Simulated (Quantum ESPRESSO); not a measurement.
# SnS2 (Berndtite-2T): zone-centre phonons under several settings

```
CELL_PARAMETERS angstrom
3.63900 0.00000 0.00000
-1.81950 3.15147 0.00000
0.00000 0.00000 5.86800
ATOMIC_POSITIONS crystal
Sn 0.00000 0.00000 0.00000
S 0.66667 0.33333 0.75000
S 0.33333 0.66667 0.25000
```

All runs used Quantum ESPRESSO 7.5; k mesh 6 × 6 × 4, shifted; no spin polarisation; cutoff 980 eV; occupations smeared at first, fixed for the response.

```tsv
level	potentials	geometry	volume (Å³/atom)	pressure (GPa)	lowest optical mode without the field (cm⁻¹)	highest optical mode without the field (cm⁻¹)	sum of the Born charges (e)
rev-vdW-DF2	PseudoDojo 0.4.1 SR PBE standard	given cell, atoms relaxed	22.43	2.0	202	337	-0.14
WC	PseudoDojo 0.4.1 SR PBE standard	given cell, atoms relaxed	22.43	1.1	205	340	-0.15
rPW86PBE+rVV10	PseudoDojo 0.4.1 SR PBE standard	relaxed cell	23.62	0.0	181	311	-0.10
PBEsol	PseudoDojo 0.4.1 SR PBEsol standard	relaxed cell	?	0.0	?	?	?
```

Q: What stands in the row left open?

A: Volume 23.25 Å³/atom; lowest optical mode without the field 201 cm⁻¹; highest optical mode without the field 338 cm⁻¹; sum of the Born charges -0.14 e.

Caveats: the potentials were made for another functional, which shifts forces and pressure (some runs); this functional lacks dispersion, which binds the layers, so the pressure and a relaxed spacing across them are unreliable (some runs); the layers were relaxed without a dispersion term, so their spacing and the soft interlayer modes are unreliable (some runs).

For the row left open. Caveat: the mesh is thin for the dielectric tensor, Born charges and intensities, which usually come out too large; the layers were relaxed without a dispersion term, so their spacing and the soft interlayer modes are unreliable; the Born charges break their sum rule by 0.14 e, a sign of too thin a mesh; this functional lacks dispersion, which binds the layers, so the pressure and a relaxed spacing across them are unreliable.

Time and hardware: 4 timed runs behind this took 8.4 to 17 min of wall time each, on one thread of various AMD EPYC and Intel Xeon processors. For example: WC phonon run, 8.4 min; PBEsol phonon run, 14 min; rev-vdW-DF2 phonon run, 17 min. Each time covers all that its run computed. The hosts were shared with other jobs.
